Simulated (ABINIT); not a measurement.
Input of an ABINIT 10.8.3 (patched build) run:

The input run.abi:

```
# Pseudopotentials
pp_dirpath "./"
pseudos "Pb.upf, Cd.upf, S.upf"

# Structure
acell 7.6274686493 7.6274686493 10.8018905855
rprim
     1.0000000000     0.0000000000     0.0000000000
     0.0000000000     1.0000000000     0.0000000000
     0.0000000000     0.0000000000     1.0000000000
ntypat 3
znucl 82 48 16
natom 4
typat 1 2 3 3
xcart
     2.0181412930     2.0181412930     2.8580571662
     0.0000000000     0.0000000000     0.0000000000
     2.0181412930     2.0181412930     0.0000000000
     0.0000000000     0.0000000000     2.8580571662 Angstrom
chkprim 0
chksymtnons 0
tolsym 1.0e-6

# Plane-wave basis
ecut 60.0

# k points
kptopt 1
ngkpt 5 5 4
nshiftk 1
shiftk 0.0 0.0 0.0

# Exchange and correlation
ixc -116133

# Bands and occupations
nband 33
occopt 3
tsmear 0.05 eV

# SCF cycle
nstep 100
tolvrs 1.0e-10

# Output
iomode 3
prtwf 0
prteig 0
prtebands 0
enunit 1
prtvol 2
prtden 1
prtvha 1
prtvclmb 1
prtpot 1
prtelf 1
```

Potentials or basis: PseudoDojo NC SR PBEsol v0.4 stringent.

Run with:

```console
$ abinit run.abi > log 2>&1
```

Problem. Estimate the pressure.

Solution. -1.7 GPa.

Problem. Predict the band gap on the k mesh.

Solution. None (metal or under the smearing width).

Stress tensor (GPa, compression positive):
```
-1.61  0.00  0.00
 0.00 -1.61  0.00
 0.00  0.00 -1.80
```

Spin-orbit coupling is left out, which matters for the levels of Pb.

Run time: the PBEsol single point behind this (4 atoms in its input) took 7.2 min (wall time) on one thread of Arm Neoverse V1. The host was shared, so the time is rough.
